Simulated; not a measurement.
## EuIn: the effect of strain

Crystal: EuIn.

```
Eu In
1.0
     3.79456    0.00000    0.00000
     0.00000    3.79456    0.00000
     0.00000    0.00000    4.34375
Eu In
1 1
Direct
  0.00000 0.00000 0.00000
  0.50000 0.50000 0.50000
```

The cell comes from a database or a generator and needn't be the stable form of this composition.

The cell isn't the ideal one: strained by +1 %.

Alike in all runs:

* Program: an electronic-structure code
* Task: relaxation of the atoms
* Functional: PBE
* Potentials or basis: built-in PAW
* Cutoff: 420 eV (not typed: the program's choice for these potentials)
* k mesh: 5 × 5 × 5
* Occupations: fermi-dirac, width 0.05 eV
* Spin: collinear spin, ferromagnetic start
* Starting moments: [7.0, 0.0] μB

Each run relaxes the cell or the atoms first.

| strain | pressure (GPa) | moment (μB) |
| --- | --- | --- |
| 0.01 | -0.6 | 7.08 |
| 0.02 | -0.9 | 7.07 |
| 0.04 | ? | ? |

**Question.** What does the run with strain 0.04 give?

**Answer.** Pressure -1.5 GPa; moment 7.03 μB.

Caveats: the relaxation stopped at its first step, so nothing moved; the thresholds are loose for stress.

Time and hardware: 3 timed runs behind this (PBE relaxation; inputs of 2 atoms) needed 2.4 to 2.6 s of wall time each, on 2 threads of Arm Neoverse V2. Launch command: `dft run input.yaml --threads 2 --pin off --max-ram 5632MiB --backend cpu --events-out ev --progress --plain --runs-dir out`. The hosts were shared, and the program was a development build.
